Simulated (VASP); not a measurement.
# Li2Se (Fm-3m) in VASP: settings compared, part 2 of 2

VASP 6.6.1. Earlier steps stand in the parts before.

## (3) Relaxation of cell and atoms, vdW-DF

The input, INCAR:

```
PREC = Accurate
ENCUT = 600
EDIFF = 1E-6
ISMEAR = -1
SIGMA = 0.05
LREAL = F
LASPH = T
NELM = 60
ALGO = Normal
ISIF = 3
LWAVE = F
LCHARG = F
GGA = RE
LUSE_VDW = T
AGGAC = 0.0
IBRION = 2
NSW = 60
EDIFFG = -0.01
```

The input, KPOINTS:

```
regular mesh
0
Gamma
  8 8 8
```

The input, POSCAR:

```
Li2Se
1.0
    0.0000000000      3.0025000000      3.0025000000
    3.0025000000      0.0000000000      3.0025000000
    3.0025000000      3.0025000000      0.0000000000
Se Li
1 2
Direct
    0.0000000000      0.0000000000      0.0000000000
    0.7500000000      0.7500000000      0.7500000000
    0.2500000000      0.2500000000      0.2500000000
```

Potentials or basis: VASP PAW PBE potentials, release 64 (Se, Li_sv).

Run with:

```
$ cat potpaw_PBE.64/Se/POTCAR potpaw_PBE.64/Li_sv/POTCAR > POTCAR
$ mpirun -np 1 vasp_std > vasp.out
```

OUTCAR:

```text
PREC = Accurate
   ENCUT = 600
   EDIFF = 1E-6
   ISMEAR = -1
   LREAL = F
   LASPH = T
   NELM = 60
   ISIF = 3
   GGA = RE
   IBRION = 2
   NSW = 60
   EDIFFG = -0.01

 ion  position               nearest neighbor table
   1  0.000  0.000  0.000-   2 2.60   3 2.60   2 2.60   2 2.60   2 2.60   3 2.60   3 2.60   3 2.60

   2  0.750  0.750  0.750-   1 2.60   1 2.60   1 2.60   1 2.60
   3  0.250  0.250  0.250-   1 2.60   1 2.60   1 2.60   1 2.60

  LATTYP: Found a face centered cubic cell.
 ALAT       =     6.0050000000

  Lattice vectors:

 A1 = (   0.0000000000,   3.0025000000,   3.0025000000)
 A2 = (   3.0025000000,   0.0000000000,   3.0025000000)
 A3 = (   3.0025000000,   3.0025000000,   0.0000000000)

Analysis of symmetry for initial positions (statically):
=====================================================================
 Subroutine PRICEL returns:
 Original cell was already a primitive cell.

 Routine SETGRP: Setting up the symmetry group for a
 face centered cubic supercell.

 Subroutine GETGRP returns: Found 48 space group operations
 (whereof 48 operations were pure point group operations)
 out of a pool of 48 trial point group operations.

The static configuration has the point symmetry O_h .

Analysis of symmetry for dynamics (positions and initial velocities):
=====================================================================
 Subroutine PRICEL returns:
 Original cell was already a primitive cell.

 Routine SETGRP: Setting up the symmetry group for a
 face centered cubic supercell.

 Subroutine GETGRP returns: Found 48 space group operations
 (whereof 48 operations were pure point group operations)
 out of a pool of 48 trial point group operations.

The dynamic configuration has the point symmetry O_h .

 Subroutine INISYM returns: Found 48 space group operations
 (whereof 48 operations are pure point group operations),
 and found     1 'primitive' translations

----------------------------------------------------------------------------------------

                                     Primitive cell

  volume of cell :      54.1351

  direct lattice vectors                    reciprocal lattice vectors
     0.000000000  3.002500000  3.002500000    -0.166527893  0.166527893  0.166527893
     3.002500000  0.000000000  3.002500000     0.166527893 -0.166527893  0.166527893
     3.002500000  3.002500000  0.000000000     0.166527893  0.166527893 -0.166527893

  length of vectors
     4.246176221  4.246176221  4.246176221     0.288434772  0.288434772  0.288434772

  position of ions in fractional coordinates (direct lattice)
     0.000000000  0.000000000  0.000000000
     0.750000000  0.750000000  0.750000000
     0.250000000  0.250000000  0.250000000

  ion indices of the primitive-cell ions
   primitive index   ion index
                 1           1
                 2           2
                 3           3

----------------------------------------------------------------------------------------

 KPOINTS: regular mesh

Automatic generation of k-mesh.
 Grid dimensions read from file:
 generate k-points for:    8    8    8

 Generating k-lattice:
[... 50 lines left out ...]
   NGX,Y,Z   is equivalent  to a cutoff of  14.09, 14.09, 14.09 a.u.
   NGXF,Y,Z  is equivalent  to a cutoff of  28.19, 28.19, 28.19 a.u.
 SYSTEM =  unknown system
   PREC   = accura    normal or accurate (medium, high low for compatibility)
   ISTART =      0    job   : 0-new  1-cont  2-samecut
   ICHARG =      2    charge: 1-file 2-atom 10-const
   ISPIN  =      1    spin polarized calculation?
   LNONCOLLINEAR =      F non collinear calculations
   LSORBIT =      F    spin-orbit coupling
   LASPH  =      T    aspherical Exc in radial PAW
   ENCUT  =  600.0 eV  44.10 Ry    6.64 a.u.   8.48  8.48  8.48*2*pi/ulx,y,z
   NELM   =     60;   NELMIN=  2; NELMDL= -5     # of ELM steps
   EDIFF  = 0.1E-05   stopping-criterion for ELM
   LREAL  =      F    real-space projection
   EDIFFG = -.1E-01   stopping-criterion for IOM
   NSW    =     60    number of steps for IOM
   IBRION =      2    ionic relax: 0-MD 1-quasi-New 2-CG
   NFREE  =      1    steps in history (QN), initial steepest desc. (CG)
   ISIF   =      3    stress and relaxation
   ISYM   =      2    0-nonsym 1-usesym 2-fastsym
   POTIM  = 0.5000    time-step for ionic-motion
   TEBEG  =    0.0;   TEEND  =   0.0 temperature during run
   PSTRESS=    0.0 pullay stress
   NELECT =      12.0000    total number of electrons
   NUPDOWN=      -1.0000    fix difference up-down
   EMIN   =  10.00;   EMAX   =-10.00  energy-range for DOS
   EFERMI =   0.00;   METHOD = LEGACY
   ISMEAR =    -1;   SIGMA  =   0.05  broadening in eV -4-tet -1-fermi 0-gaus
   EFERMI_NEDOS =   21; number of points for ismear=-14 and -15
   IALGO  =     38    algorithm
   IMIX   =      4    mixing-type and parameters
     AMIX     =   0.40;   BMIX     =  1.00
     AMIX_MAG =   1.60;   BMIX_MAG =  1.00
  volume/ion in A,a.u.               =      18.05       121.77
  Fermi-wavevector in a.u.,A,eV,Ry     =   0.990776  1.872296 13.355989  0.981637
  Thomas-Fermi vector in A             =   2.122471
   LORBIT       =      0    0 simple, 1 ext, 2 COOP (PROOUT), +10 PAW based schemes
   GGA     = RE    functional components
   LHFCALC =     F    Hartree Fock is set to
   AEXX    =    0.0000 exact exchange contribution
   IVDW_NL    =     1    kernel type
   BPARAM     = 6.3000
   IVDW    =     0    specifies the selected vdW correction
   LEPSILON=     F    determine dielectric tensor
   LRPA    =     F    only Hartree local field effects (RPA)
 conjugate gradient relaxation of ions
 non-spin polarized calculation
  energy-cutoff  :      600.00
  volume of cell :       54.14
 maximum number of plane-waves:      1832
 NGX is ok and might be reduce to    36
   NGX = 17   NGY = 17   NGZ = 17

--------------------------------------- Ionic step        1  -------------------------------------------

 number of electron      11.9999992 magnetization

 Free energy of the ion-electron system (eV)
  ---------------------------------------------------
  ext. energy  EPLUGINS =         0.00000000
  ---------------------------------------------------
  free energy    TOTEN  =        -7.34061436 eV

  energy without entropy =       -7.34061436  energy(sigma->0) =       -7.34061436

------------------------ aborting loop because EDIFF is reached ----------------------------------------

  FORCE on cell =-STRESS in cart. coord.  units (eV):
  Direction    XX          YY          ZZ          XY          YZ          ZX
  --------------------------------------------------------------------------------------
  -------------------------------------------------------------------------------------
  Total        0.3940769      0.3940769      0.3940769     -0.0000000      0.0000000      0.0000000
  in kB       11.6630601     11.6630601     11.6630601     -0.0000000      0.0000000      0.0000000
  external PRESSURE =      11.6630601 kB  Pullay stress =       0.0000000 kB
[... 65 lines left out ...]
--------------------------------------- Ionic step        3  -------------------------------------------

 number of electron      11.9999991 magnetization

 Free energy of the ion-electron system (eV)
  ---------------------------------------------------
  ext. energy  EPLUGINS =         0.00000000
  ---------------------------------------------------
  free energy    TOTEN  =        -7.34717233 eV

  energy without entropy =       -7.34717233  energy(sigma->0) =       -7.34717233

 E-fermi :   1.8532     XC(G=0):  -7.9691

 val. band max:        0.8427541391   @ k =   0.0000   0.0000   0.0000
 cond. band min:       4.1000968832   @ k =   0.5000   0.5000   0.0000
 fundamental gap:      3.2573427441
 Fermi energy:         1.8532106467

 k-point     1 :       0.0000    0.0000    0.0000
  band No.  band energies     occupation
      1     -44.8246      2.00000
      2     -44.8059      2.00000
      3     -10.4401      2.00000
      4       0.8428      2.00000
      5       0.8428      2.00000
      6       0.8428      2.00000
      7       4.3761      0.00000
      8       6.6049      0.00000
      9       6.6049      0.00000
     10       6.6049      0.00000
[... 287 lines left out ...]
 k-point    24 :      -0.3750    0.2500    0.1250
  band No.  band energies     occupation
      1     -44.8149      2.00000
      2     -44.8149      2.00000
      3     -10.0555      2.00000
      4      -1.5869      2.00000
      5      -0.3732      2.00000
      6      -0.0130      2.00000
      7       6.4309      0.00000
      8       6.6891      0.00000
      9       8.5385      0.00000
     10       9.2616      0.00000

 [... further k-points ...]

------------------------ aborting loop because EDIFF is reached ----------------------------------------

  FORCE on cell =-STRESS in cart. coord.  units (eV):
  Direction    XX          YY          ZZ          XY          YZ          ZX
  --------------------------------------------------------------------------------------
  -------------------------------------------------------------------------------------
  Total        0.0127099      0.0127099      0.0127099     -0.0000000      0.0000000      0.0000000
  in kB        0.3641853      0.3641853      0.3641853     -0.0000000      0.0000000      0.0000000
  external PRESSURE =       0.3641853 kB  Pullay stress =       0.0000000 kB
[... 22 lines left out ...]
  energy  without entropy=       -7.3471723330  energy(sigma->0) =       -7.34717233

Total vdW correction in eV:      2.5455787

 reached required accuracy - stopping structural energy minimisation
```

OSZICAR:

```text
N       E                     dE             d eps       ncg     rms          rms(c)
DAV:   1     0.451462460402E+02    0.45146E+02   -0.62720E+03   580   0.130E+03
DAV:   2    -0.132523309416E+01   -0.46471E+02   -0.43781E+02   752   0.202E+02
DAV:   3    -0.710060017216E+01   -0.57754E+01   -0.57572E+01   950   0.572E+01
[... 21 lines left out ...]
DAV:   2    -0.734830020243E+01    0.46678E-02   -0.16511E-02   718   0.103E+00    0.256E-01
DAV:   3    -0.734723861467E+01    0.10616E-02   -0.35590E-03   622   0.337E-01    0.111E-01
DAV:   4    -0.734717805919E+01    0.60555E-04   -0.19439E-04   948   0.108E-01    0.406E-02
DAV:   5    -0.734717206421E+01    0.59950E-05   -0.35878E-05  1058   0.517E-02    0.173E-02
DAV:   6    -0.734717233310E+01   -0.26889E-06   -0.21958E-06   580   0.165E-02
   3 F= -.73471723E+01 E0= -.73471723E+01  d E =-.655797E-02
```

CONTCAR:

```text
Li2Se
   1.00000000000000
    -0.0000000000000000    3.0350568081524245    3.0350568081524245
     3.0350568081524245    0.0000000000000000    3.0350568081524245
     3.0350568081524245    3.0350568081524245    0.0000000000000000
  Se              Li
     1     2
Direct
     0.0000000000000000    0.0000000000000000    0.0000000000000000
     0.7500000000000000    0.7500000000000000    0.7500000000000000
     0.2500000000000000    0.2500000000000000    0.2500000000000000

  0.00000000E+00  0.00000000E+00  0.00000000E+00
  0.00000000E+00  0.00000000E+00  0.00000000E+00
  0.00000000E+00  0.00000000E+00  0.00000000E+00
```

Wall time 94 s (1 thread of AMD EPYC 9R45 (Zen 5), shared host); peak memory 0.43 GiB.

Results:

```
Free energy                            : -7.3472 eV
Relaxed volume                         : 18.64 Å³/atom
Relaxed cell                           : a = 4.292 Å, b = 4.292 Å, c = 4.292 Å, α = 60.00°, β = 60.00°, γ = 60.00°
Space group after relaxing (to 0.05 Å) : Fm-3m (No. 225)
Energy gained by relaxing              : 2.2 meV/atom
Ionic steps                            : 3
Pressure after relaxing                : 0.0 GPa
Band gap on the k mesh                 : 3.26 eV, indirect (least direct gap 3.53 eV)
```

The path:
```
step  energy change (eV)  largest force (eV/Å)  pressure (GPa)  volume (Å³)
   1              0.0000                0.0000            1.17        54.14
   2             -0.0053                0.0000            0.48        55.17
   3             -0.0066                0.0000            0.04        55.92
```

Final structure:
```
Se Li
1.0
     0.00000    3.03506    3.03506
     3.03506    0.00000    3.03506
     3.03506    3.03506    0.00000
Se Li
1 2
Direct
  0.00000 0.00000 0.00000
  0.75000 0.75000 0.75000
  0.25000 0.25000 0.25000
```

Levels at points of the mesh, in eV from the valence-band top:
```
           k point  band 3  band 4  band 5  band 6  band 7  band 8  band 9  band 10
(0.00, 0.00, 0.00)  -11.28    0.00    0.00    0.00    3.53    5.76    5.76     5.76
(0.50, 0.00, 0.00)  -10.95   -2.71   -0.49   -0.49    5.18    6.10    6.10     8.12
(0.50, 0.50, 0.00)  -10.85   -2.14   -1.33   -1.33    3.26    6.26   10.32    10.32
```

Caveat: the cutoff is under 1.25 times the usual one of these potentials, so pressure, stress and relaxed cells hold a basis-set (Pulay) error; the PAW data sets were made with another functional, which shifts forces and pressure a little. Zero-point motion and thermal expansion aren't in these numbers.

## (4) For comparison

An earlier run on the cell as given: functional PBE; potentials or basis VASP PAW PBE potentials, release 64 (Se, Li_sv); cutoff 520 eV; k mesh 8 × 8 × 8; occupations fermi-dirac, width 0.05 eV; no spin polarisation.

* Band gap on the k mesh: 2.97 eV, indirect (least direct gap 3.39 eV)

## (5) Summary

| task | level | cell | cutoff (eV) | gap on the mesh (eV) | pressure (GPa) | relaxed volume (Å³/atom) |
| --- | --- | --- | --- | --- | --- | --- |
| relaxation of cell and atoms | rev-vdW-DF2 | relaxed | 600 | 2.94 | 0.0 | 17.81 |
| relaxation of cell and atoms | vdW-DF | relaxed | 600 | 3.26 | 0.0 | 18.64 |
| single point | PBE | as given | 520 | 2.97 | - | - |

Alike in all rows: potentials or basis VASP PAW PBE potentials, release 64 (Se, Li_sv); no spin polarisation; k mesh 8 × 8 × 8; smearing fermi-dirac 0.05 eV.

Caveats: the cutoff is under 1.25 times the usual one of these potentials, so pressure, stress and relaxed cells hold a basis-set (Pulay) error; the PAW data sets were made with another functional, which shifts forces and pressure a little (some runs).

Total energies depend on the potentials used, so only differences within one code and one set of settings carry meaning.
